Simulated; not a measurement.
# HfCl4: properties at the relaxed cell, part 2 of 2

The task, for HfCl4: relax it again with other functionals.

DFT PBE+D3(BJ), scalar-relativistic, plane waves, PAW. The steps go on from the part before. Steps at another level of theory say so in their titles or inputs.

## Step 3: The same system, input altered

Input file input.yaml:

```yaml
crystal:
  lattice:
    - [6.1242682008, 0.0, -0.0056255424]
    - [0.0, 7.135838237, 0.0]
    - [-1.9641530552, 0.0, 5.7119724731]
  atoms:
    - { symbol: Hf, position: [0.5, 0.333755003, 0.25] }
    - { symbol: Hf, position: [0.5, 0.666244997, 0.75] }
    - { symbol: Cl, position: [0.2668340811, 0.6105976403, 0.0045117488] }
    - { symbol: Cl, position: [0.7331659189, 0.6105976403, 0.4954882512] }
    - { symbol: Cl, position: [0.7331659189, 0.3894023597, 0.9954882512] }
    - { symbol: Cl, position: [0.2668340811, 0.3894023597, 0.5045117488] }
    - { symbol: Cl, position: [0.239036322, 0.1295529908, 0.0124640394] }
    - { symbol: Cl, position: [0.760963678, 0.1295529908, 0.4875359606] }
    - { symbol: Cl, position: [0.760963678, 0.8704470092, 0.9875359606] }
    - { symbol: Cl, position: [0.239036322, 0.8704470092, 0.5124640394] }
basis:
  ecutwfc: 420
kpoints:
  mp_grid: { grid: [4, 4, 4] }
hamiltonian:
  xc: lda
scf:
  occupations: { method: gaussian, width: 0.02 }
  max_iter: 75
output:
  forces: true
  eigenvalues: true
  stress: true
magnetization:
  spin_polarized: true
  initial_magnetization: 1
```

Launch:

```
$ dft run input.yaml --threads 2 --pin off --max-ram 5120MiB --backend cpu --events-out ev --progress --plain --runs-dir out
```

What it wrote (excerpt; [...] marks lines left out):

```text
Warning: RAYON_NUM_THREADS=2 ignored (pool sized by the plan → 2); use --threads N
[...]
Pseudopotentials: kind: paw
Pseudopotential: Hf, paw, valence charge 26, recommended cutoff 420 eV (normal), Hf.paw
Pseudopotential: Cl, paw, valence charge 7, recommended cutoff 420 eV (normal), Cl.paw
Functional definition: SPW92
[...]
Crystal: 10 atoms, lattice volume = 249.545 Å³
Basis set: ecut = 420 eV, 4867 PW (Γ)
Bands: 66, of which v1, the nominal top of the filled ones, is band 54 counted from 1 (53 counted from 0)
Symmetry: 4 space group operations
Space group: P2/c (ITA 13), of the structure as read, at distance tolerance 6.3e-5 Å
Magnetic group: BNS 13.65 (UNI 72), of the structure as read, at distance tolerance 6.3e-5 Å
k-points: 30 of 64
[...]
Starting moments: Σ|m| = 1 μB on 10 of 10 sites
[...]
SCF iter   1: F=—  HF=-39327.773320 eV  |F-HF|=—  |Δ(HF+E_count)|=         —  Δρ=3.27e-2 (↑3.27e-2 ↓3.13e-2)  dr2=3.11e1  dr2_m=1.82e-2  M=1.000 μB ∫|m|=1.000 μB  β_m=0.30  ethr=3.10e-3  ⟨swp⟩=7.2  Hψ=15172  notcnv=0
[...]
WARN: the starting moments were not kept: the SCF closed with an absolute magnetisation of 1.7e-7 μB, where they sum to 1 μB in size (10 sites). That is at most 0.1 of that sum. Measured as dr2_m measures the in/out step, that magnetisation stands 1.2e-15 eV from none, at or under the [...]
SCF converged after 12 iterations
Magnetization: 0.0000 μB (54.0000 up, 54.0000 down)
Absolute magnetization: 0.0000 μB (∫|ρ↑−ρ↓|, with the PAW one-centre terms)
Spin contamination: 0.0000 ħ² per cell (⟨S²⟩ above its minimum at these occupations)
[...]
Free energy (F): -39324.029068 eV
[...]
E sigma→0 (E₀):  -39324.029068 eV
Fermi energy:    5.572853 eV
[...]
--- Forces (eV/Å), atoms counted from 1 ---
  atom   1  Hf    -0.00000000    -0.00121722     0.00000000
  atom   2  Hf     0.00000000     0.00121722    -0.00000000
  atom   3  Cl     0.00046359     0.00048603    -0.00015025
  atom   4  Cl    -0.00046359     0.00048603     0.00015025
  atom   5  Cl    -0.00046359    -0.00048603     0.00015025
  atom   6  Cl     0.00046359    -0.00048603    -0.00015025
  atom   7  Cl    -0.00028108    -0.00009746    -0.00036102
  atom   8  Cl     0.00028108    -0.00009746     0.00036102
[...]
--- Stress (GPa, compression-positive) ---
       -0.001996       0.000000       0.001529
        0.000000      -0.001797       0.000000
        0.001529       0.000000      -0.003409
  P = ⅓ Tr σ = -0.0024 GPa (-0.024 kbar)
--- Band table (eV; the first three rows and the last of 60) ---
[...]
```

Run time: 35 s. Hardware: 2 threads of Arm Neoverse V2, shared host; peak memory 0.95 GiB.

## Step 4: Checking the result

The run converged and reported no error, with warnings (seeded moment not kept). Its log warns: «the starting moments were not kept: the SCF closed with an absolute magnetisation of 1.7e-7 μB, where they sum to 1 μB in size (10 sites) ...»

In the input, magnetization.spin_polarized is true; magnetization.initial_magnetization is 1. What could go wrong: unrealistic starting moment. The run ends with a total moment of 0.00 μB. Here it did no harm, as the sound run's energy shows (within 1 meV an atom).

To undo it: delete magnetization.spin_polarized and magnetization.initial_magnetization (the default then holds).

| run | ending | energy change | pressure (GPa) | gap (eV) | force (eV/Å) | cycles | time |
| --- | --- | --- | --- | --- | --- | --- | --- |
| step 2 | converged | 0 | 0.0 | 3.68 | 0.00 | - | 2 min |
| altered | converged | 0.0 meV/atom | 0.0 | 3.68 | 0.00 | 12 | 35 s |

With the changed spin polarisation the energy stays within 0.5 meV/atom: no moment survives, so both runs end on the same non-magnetic state.

## Step 5: Relaxing with PBE

Input file input.yaml:

```yaml
crystal:
  lattice:
    - [6.3441129259, 0.0, 0.0253699414]
    - [0.0, 7.42650195, 0.0]
    - [-2.0056117814, 0.0, 5.8646651909]
  atoms:
    - { symbol: Hf, position: [0.5, 0.3366955729, 0.25] }
    - { symbol: Hf, position: [0.5, 0.6633044271, 0.75] }
    - { symbol: Cl, position: [0.2728577397, 0.6078852786, 0.0040477862] }
    - { symbol: Cl, position: [0.7271422603, 0.6078852786, 0.4959522138] }
    - { symbol: Cl, position: [0.7271422603, 0.3921147214, 0.9959522138] }
    - { symbol: Cl, position: [0.2728577397, 0.3921147214, 0.5040477862] }
    - { symbol: Cl, position: [0.2455687186, 0.1374376025, 0.0199235206] }
    - { symbol: Cl, position: [0.7544312814, 0.1374376025, 0.4800764794] }
    - { symbol: Cl, position: [0.7544312814, 0.8625623975, 0.9800764794] }
    - { symbol: Cl, position: [0.2455687186, 0.8625623975, 0.5199235206] }
basis:
  ecutwfc: 420
kpoints:
  mp_grid: { grid: [4, 4, 4] }
hamiltonian:
  xc: pbe
scf:
  occupations: { method: gaussian, width: 0.02 }
output:
  forces: true
  stress: true
  eigenvalues: true
relax:
  adjacent_minimum: "off"
  f_tol: 0.005
  max_steps: 50
  cell: { stress_tol: 0.05 }
```

Launch:

```
$ dft run input.yaml --threads 2 --pin off --max-ram 5120MiB --backend cpu --events-out ev --progress --plain --runs-dir out
```

What it wrote:

```text
Warning: RAYON_NUM_THREADS=2 ignored (pool sized by the plan → 2); use --threads N
[... 4 set-up lines as earlier in the session ...]
Functional definition: PBE
  parameter kappa = 0.804
  parameter beta = 0.06672455060314922
  exchange = pbe_x(kappa = kappa, mu = beta*pi^2/3)
  correlation = pbe_c(beta = beta)
Crystal: 10 atoms, lattice volume = 276.689 Å³
Basis set: ecut = 420 eV, 5421 PW (Γ), exchange–correlation on 90×100×90 points (8 copies of the dense FFT grid, shifted against one another)
Bands: 65, of which v1, the nominal top of the filled ones, is band 54 counted from 1 (53 counted from 0)
[... 2 set-up lines as earlier in the session ...]
k-points: 30 of 64
[... 7 set-up lines as earlier in the session ...]
Functional: x = pbe(κ = 0.804, μ = 0.2195149727645171), c = pbe(β = 0.06672455060314922)
SCF iter   1: F=—  HF=-40096.826884 eV  |F-HF|=—  |Δ(HF+E_count)|=         —  Δρ=1.27e-3  dr2=7.62e-3  ethr=1.77e-3  ⟨swp⟩=7.3  Hψ=7507  notcnv=0  defer=3
preconditioner: auto → Resta (q_TF=auto, 2.332 Å⁻¹)  ε∞=4.2  [insulator: Δε(μ)=3.933 eV  Ē_g=11.982 eV  σ=0.020 eV  W_gap=1.00  n_scr=64 (ndim 8)  ℏωp=21.4 eV  f_vac=0.141  D(μ)=0.00/eV (n_scr^D=0)  ε∞_Penn≈4.2]
SCF iter   2: F=—  HF=-40096.827683 eV  |F-HF|=—  |Δ(HF+E_count)|=   7.99e-4  Δρ=6.36e-4  dr2=1.26e-3  ethr=7.06e-6  ⟨swp⟩=2.4  Hψ=3991  notcnv=0  defer=150
SCF iter   3: F=—  HF=-40096.828069 eV  |F-HF|=—  |Δ(HF+E_count)|=   3.86e-4  Δρ=2.06e-4  dr2=1.39e-4  ethr=1.17e-6  ⟨swp⟩=2.0  Hψ=3120  notcnv=0  defer=150
SCF iter   4: F=—  HF=-40096.828145 eV  |F-HF|=—  |Δ(HF+E_count)|=   7.55e-5  Δρ=1.04e-4  dr2=3.61e-5  ethr=1.28e-7  ⟨swp⟩=2.3  Hψ=3357  notcnv=0  defer=150
SCF iter   5: F=—  HF=-40096.827882 eV  |F-HF|=—  |Δ(HF+E_count)|=   2.63e-4  Δρ=3.51e-5  dr2=5.71e-6  ethr=3.35e-8  ⟨swp⟩=2.0  Hψ=3360  notcnv=0  defer=150
SCF iter   6: F=—  HF=-40096.827886 eV  |F-HF|=—  |Δ(HF+E_count)|=   4.36e-6  Δρ=1.46e-5  dr2=7.38e-7  ethr=5.29e-9  ⟨swp⟩=2.0  Hψ=2940  notcnv=0  defer=150
SCF iter   7: F=-40096.827887 eV  HF=-40096.827887 eV  |F-HF|=6.13e-8  |Δ(HF+E_count)|=   1.04e-6  Δρ=3.54e-6  dr2=4.75e-8  ethr=9.26e-11  ⟨swp⟩=9.2  Hψ=9289  notcnv=0
SCF 1 converged in 7 iterations: F = -40096.827887 eV  dr2 = 4.75e-8
relax step   1: F+E_penalty+E_count = -40096.82788743 eV  Δ(F+E_penalty+E_count) = +0.000e0 eV  max|allowed force component| = 1.163e-2 eV/Å  Δτ_max = 0.0000 Å  P = +1.305 GPa  Ω = 276.689 Å³  (7 SCF iters, dr2 threshold 1.00e-7 eV, accepted)
[... from here on, the SCF cycles and remarks between the steps are left out ...]
relax step   2: F+E_penalty+E_count = -40096.95994985 eV  Δ(F+E_penalty+E_count) = -1.321e-1 eV  max|allowed force component| = 2.014e-1 eV/Å  Δτ_max = 0.1488 Å  P = +0.638 GPa  Ω = 315.240 Å³  energy of the carried Pulay correction = -3.119e-3 eV  (8 SCF iters, dr2 threshold 1.00e-6 eV, accepted)
relax step   3: F+E_penalty+E_count = -40096.98879422 eV  Δ(F+E_penalty+E_count) = -2.884e-2 eV  max|allowed force component| = 1.647e-1 eV/Å  Δτ_max = 0.0431 Å  P = -0.323 GPa  Ω = 325.051 Å³  energy of the carried Pulay correction = -3.849e-3 eV  (7 SCF iters, dr2 threshold 1.00e-6 eV, accepted)
relax step   4: F+E_penalty+E_count = -40097.00213452 eV  Δ(F+E_penalty+E_count) = -1.334e-2 eV  max|allowed force component| = 4.299e-2 eV/Å  Δτ_max = 0.0293 Å  P = -0.055 GPa  Ω = 328.469 Å³  energy of the carried Pulay correction = -4.098e-3 eV  (6 SCF iters, dr2 threshold 1.00e-6 eV, accepted)
relax step   5: F+E_penalty+E_count = -40097.00721421 eV  Δ(F+E_penalty+E_count) = -5.080e-3 eV  max|allowed force component| = 3.355e-2 eV/Å  Δτ_max = 0.0303 Å  P = -0.017 GPa  Ω = 335.279 Å³  energy of the carried Pulay correction = -4.586e-3 eV  (8 SCF iters, dr2 threshold 1.16e-7 eV, accepted)
relax step   6: F+E_penalty+E_count = -40097.00743732 eV  Δ(F+E_penalty+E_count) = -2.231e-4 eV  max|allowed force component| = 3.954e-2 eV/Å  Δτ_max = 0.0117 Å  P = +0.018 GPa  Ω = 337.251 Å³  energy of the carried Pulay correction = -4.725e-3 eV  (7 SCF iters, dr2 threshold 7.03e-8 eV, accepted)
relax step   7: F+E_penalty+E_count = -40097.00749768 eV  Δ(F+E_penalty+E_count) = -6.035e-5 eV  max|allowed force component| = 3.738e-3 eV/Å  Δτ_max = 0.0051 Å  P = -0.009 GPa  Ω = 338.440 Å³  energy of the carried Pulay correction = -4.809e-3 eV  (6 SCF iters, dr2 threshold 9.77e-8 eV, accepted)
relax step   8: F+E_penalty+E_count = -40097.02058851 eV  Δ(F+E_penalty+E_count) = -1.309e-2 eV  max|allowed force component| = 8.999e-3 eV/Å  Δτ_max = 0.0000 Å  P = +0.038 GPa  Ω = 338.440 Å³  stress off target by 5.69e-2 GPa  SCF on the basis re-selected at this cell (its energy is not comparable with the rows above)  (7 SCF iters)
relax step   9: F+E_penalty+E_count = -40097.02228163 eV  Δ(F+E_penalty+E_count) = -1.693e-3 eV  max|allowed force component| = 3.390e-3 eV/Å  Δτ_max = 0.0224 Å  P = +0.022 GPa  Ω = 343.837 Å³  energy of the carried Pulay correction = -4.023e-4 eV  (8 SCF iters, dr2 threshold 8.09e-9 eV, accepted)
relax step  10: F+E_penalty+E_count = -40097.02304178 eV  Δ(F+E_penalty+E_count) = -7.601e-4 eV  max|allowed force component| = 9.673e-3 eV/Å  Δτ_max = 0.0379 Å  P = +0.032 GPa  Ω = 352.731 Å³  energy of the carried Pulay correction = -1.155e-3 eV  (11 SCF iters, accepted)
relax step  11: F+E_penalty+E_count = -40097.02303797 eV  Δ(F+E_penalty+E_count) = +3.811e-6 eV  max|allowed force component| = 2.305e-3 eV/Å  Δτ_max = 0.0092 Å  P = -0.001 GPa  Ω = 353.642 Å³  energy of the carried Pulay correction = -1.244e-3 eV  (7 SCF iters, dr2 threshold 5.85e-9 eV, accepted)
relax step  12: F+E_penalty+E_count = -40097.02286682 eV  Δ(F+E_penalty+E_count) = +1.711e-4 eV  max|allowed force component| = 6.619e-3 eV/Å  Δτ_max = 0.0105 Å  P = +0.001 GPa  Ω = 355.541 Å³  energy of the carried Pulay correction = -1.427e-3 eV  (9 SCF iters, accepted)
relax step  13: F+E_penalty+E_count = -40097.02258210 eV  Δ(F+E_penalty+E_count) = +2.847e-4 eV  max|allowed force component| = 8.697e-3 eV/Å  Δτ_max = 0.0148 Å  P = +0.008 GPa  Ω = 357.494 Å³  energy of the carried Pulay correction = -1.623e-3 eV  (8 SCF iters, dr2 threshold 2.74e-9 eV, rejected (line search))
relax step  14: F+E_penalty+E_count = -40097.02288504 eV  Δ(F+E_penalty+E_count) = -1.822e-5 eV  max|allowed force component| = 8.652e-3 eV/Å  Δτ_max = 0.0031 Å  P = -0.006 GPa  Ω = 355.279 Å³  energy of the carried Pulay correction = -1.403e-3 eV  (10 SCF iters, rejected (line search))
relax step  15: F+E_penalty+E_count = -40097.02291260 eV  Δ(F+E_penalty+E_count) = -4.578e-5 eV  max|allowed force component| = 5.808e-4 eV/Å  Δτ_max = 0.0015 Å  P = -0.001 GPa  Ω = 355.420 Å³  energy of the carried Pulay correction = -1.416e-3 eV  (8 SCF iters, accepted)
relax step  16: F+E_penalty+E_count = -40097.02438062 eV  Δ(F+E_penalty+E_count) = -1.468e-3 eV  max|allowed force component| = 8.076e-4 eV/Å  Δτ_max = 0.0000 Å  P = -0.003 GPa  Ω = 355.420 Å³  stress off target by 4.38e-3 GPa  SCF on the basis re-selected at this cell (its energy is not comparable with the rows above)  (6 SCF iters)
basis re-selected at this cell: Δ(F+E_penalty+E_count) = -1.468e-3 eV, ΔP = -0.001 GPa vs the last step (what re-selecting the basis moved, of the pressure what is left beyond the Pulay correction that the steps carried, after the strain that the cell walked since its last selection, with what the two solves' SCF thresholds leave and, on support functions, any second-order correction that the steps lacked; it is no measure of the basis error at this ecutwfc). This SCF's stress stands 4.38e-3 GPa from its target on what of the cell is left free (relax.cell.stress_tol is 5.00e-2 GPa) and its largest allowed force component is 8.08e-4 eV/Å (relax.f_tol is 5.00e-3 eV/Å): within both
SCF converged after 6 iterations
Free energy (F): -40097.024381 eV
Harris-Foulkes:  -40097.024381 eV  (|F-HF|=1.60e-10)
Internal energy: -40097.024381 eV  (E = F + TS)
E sigma→0 (E₀):  -40097.024381 eV
Fermi energy:    2.309486 eV
--- Per-component energies (eV) ---
  E_band       = -1159.528399
  E_kinetic    = 2120.619151
  E_local      = -23805.977095  (includes V_loc(G=0)·N_el)
  E_nonlocal   = -2259.425409
  E_hartree    = 10704.184579
  E_xc         = -1451.716281
  E_vxc        = -1501.088900  (∫ρ·V_xc dr)
  E_paw        = -19126.496949  (= ΣΔE_a)
  E_vpaw       = 2877.974071  (= ΣTr[D̂ρ^β])
  E_aug_tail   = 0.000721  (compensation charges beyond the density's cutoff)
  E_ewald      = -6278.213099
  E_smearing   = -0.000000  (= −TS)
  E_closure    = -0.000000  (closes the sum)
  Σ components = -40097.024381   (vs F -40097.024381, Δ=0.00e0)
--- Forces (eV/Å), atoms counted from 1 ---
  atom   1  Hf    -0.00000000    -0.00021306     0.00000000
  atom   2  Hf     0.00000000     0.00021306    -0.00000000
  atom   3  Cl    -0.00032494    -0.00028472    -0.00035763
  atom   4  Cl     0.00032494    -0.00028472     0.00035763
  atom   5  Cl     0.00032494     0.00028472     0.00035763
  atom   6  Cl    -0.00032494     0.00028472    -0.00035763
  atom   7  Cl     0.00046136     0.00080757     0.00070293
  atom   8  Cl    -0.00046136     0.00080757    -0.00070293
  atom   9  Cl    -0.00046136    -0.00080757    -0.00070293
  atom  10  Cl     0.00046136    -0.00080757     0.00070293
  max |Σ_I F_I| component: 1.08e-19 eV/Å
--- Stress (GPa, compression-positive) ---
       -0.002440       0.000000       0.001599
        0.000000      -0.002163       0.000000
        0.001599       0.000000      -0.003056
  P = ⅓ Tr σ = -0.0026 GPa (-0.026 kbar)
--- Band table (eV; the first three rows and the last of 30) ---
  k-point 0: bands = ["-60.7808", "-60.7800", "-29.4787", "-29.4550", "-29.4445", "-29.4270", "-29.4129", "-29.4115", "-13.6540", "-13.0900", "-13.0449", "-13.0182", "-12.5130", "-12.4680", "-12.3692", "-12.3516", "-10.7216", "-10.7206", "-10.7185", "-10.7137", "-10.7078", "-10.7051", "-10.7022", "-10.6991", "-10.6984", "-10.6984", "-10.6711", "-10.6656", "-10.6560", "-10.6544", "-3.3811", "-2.9194", "-2.5280", "-2.5195", "-2.2184", "-2.0780", "-2.0241", "-1.6813", "-1.5383", "-1.4080", "-1.3083", "-1.2471", "-1.0576", "-0.6739", "-0.6676", "-0.6219", "-0.4653", "-0.3481", "-0.3267", "-0.2198", "-0.2040", "-0.1622", "0.1825", "0.2155", "4.4585", "4.5402", "4.6704", "4.8177", "4.8238", "5.0077", "6.4849", "6.5726", "6.8619", "6.9542", "7.2291"]
[... 3 lines left out ...]
--- Relaxed structure (14 steps of the walk, 12 accepted, 2 SCFs on fresh bases) ---
  F+E_penalty+E_count = -40097.02438062 eV   max|allowed force component| = 8.076e-4 eV/Å   (the final SCF, on the basis selected at the relaxed cell)
  cell:  # Å, volume = 355.4202 Å³
    - [7.026795469886289, 0.0, 0.27615389627499903]
    - [0.0, 8.335478282939967, 0.0]
    - [-1.9901028635214177, 0.0, 5.989909904172524]
  atoms:
    - { symbol: Hf, position: [0.49999999999999994, 0.35337066382769855, 0.25] }
    - { symbol: Hf, position: [0.5, 0.6466293361723016, 0.7500000000000002] }
    - { symbol: Cl, position: [0.2984889673661807, 0.5952149927941369, 0.011877195704243157] }
    - { symbol: Cl, position: [0.7015110326338192, 0.5952149927941369, 0.48812280429575666] }
    - { symbol: Cl, position: [0.7015110326338193, 0.40478500720586297, 0.988122804295757] }
    - { symbol: Cl, position: [0.2984889673661808, 0.40478500720586297, 0.5118771957042434] }
    - { symbol: Cl, position: [0.2715217248465099, 0.17384144291458553, 0.04127197706908951] }
    - { symbol: Cl, position: [0.7284782751534904, 0.17384144291458553, 0.4587280229309106] }
    - { symbol: Cl, position: [0.7284782751534902, 0.8261585570854146, 0.9587280229309104] }
    - { symbol: Cl, position: [0.27152172484651, 0.8261585570854146, 0.5412719770690895] }
```

It took 4.7 min on 2 threads of Arm Neoverse V2, shared host; peak memory 0.95 GiB.

Relaxation path:

| step | energy from step 1 (eV/cell) | largest force component (eV/Å) | pressure (GPa) | volume (Å³) |
| --- | --- | --- | --- | --- |
| 1 | 0.0000 | 0.0116 | 1.30 | 276.69 |
| 2 | -0.1321 | 0.2014 | 0.64 | 315.24 |
| 3 | -0.1609 | 0.1647 | -0.32 | 325.05 |
| 4 | -0.1742 | 0.0430 | -0.06 | 328.47 |
| 5 | -0.1793 | 0.0335 | -0.02 | 335.28 |
| 6 | -0.1796 | 0.0395 | 0.02 | 337.25 |
| 7 | -0.1796 | 0.0037 | -0.01 | 338.44 |
| 8 | -0.1927 | 0.0090 | 0.04 | 338.44 |
| 9 | -0.1944 | 0.0034 | 0.02 | 343.84 |
| 10 | -0.1952 | 0.0097 | 0.03 | 352.73 |
| 11 | -0.1952 | 0.0023 | 0.00 | 353.64 |
| 12 | -0.1950 | 0.0066 | 0.00 | 355.54 |
| 13 | -0.1947 | 0.0087 | 0.01 | 357.49 |
| 14 | -0.1950 | 0.0087 | -0.01 | 355.28 |
| 15 | -0.1950 | 0.0006 | 0.00 | 355.42 |
| 16 | -0.1965 | 0.0008 | 0.00 | 355.42 |

Step 1 is the start. Steps 8, 16 each repeat the geometry before them on a plane-wave basis chosen anew, so the energy can jump there without any move. Steps 13, 14 were tried and not accepted.

|  | before | after | change |
| --- | --- | --- | --- |
| a (Å) | 6.344 | 7.032 | +10.8 % |
| b (Å) | 7.427 | 8.335 | +12.2 % |
| c (Å) | 6.198 | 6.312 | +1.8 % |
| β (°) | 108.65 | 106.13 | -2.3 % |
| volume (Å³/atom) | 27.67 | 35.54 | +28.5 % |
| shortest distance (Å) | 2.314 | 2.320 | +0.2 % |
| space group (0.01 Å) | P2/c | P2/c | same |

The end holds layers, chains or molecules that no bond joins, and this functional has no dispersion term, so the space between them comes out too large.

Forces and stress were held to the start's 4 operations: a distortion of lower symmetry was not tested.

## Step 6: One structure, several functionals

Lengths are those of the vectors of the cell that was run.

```csv
functional,a (Å),b (Å),c (Å),volume (Å³/atom),against the listed cell,gap on the mesh (eV)
PBE+D3(BJ),6.344,7.427,6.198,27.67,+1.2 %,3.97
LDA,6.124,7.136,6.040,24.95,-8.8 %,3.68
PBE,7.032,8.335,6.312,35.54,+29.9 %,4.19
```

## Step 7: Summary of results

The summary covers parts 1 to 2.

| quantity | value |
| --- | --- |
| step 3, run with spin_polarized true, initial_magnetization 1 (against step 2) | converged, 12 SCF cycles |

**Reading.** The volumes rise in the order LDA, PBE+D3(BJ), PBE, over 42.4 %. PBE+D3(BJ) comes nearest to the reported cell (+1.2 %). Spin-orbit coupling is left out, which matters for the bands of Hf.
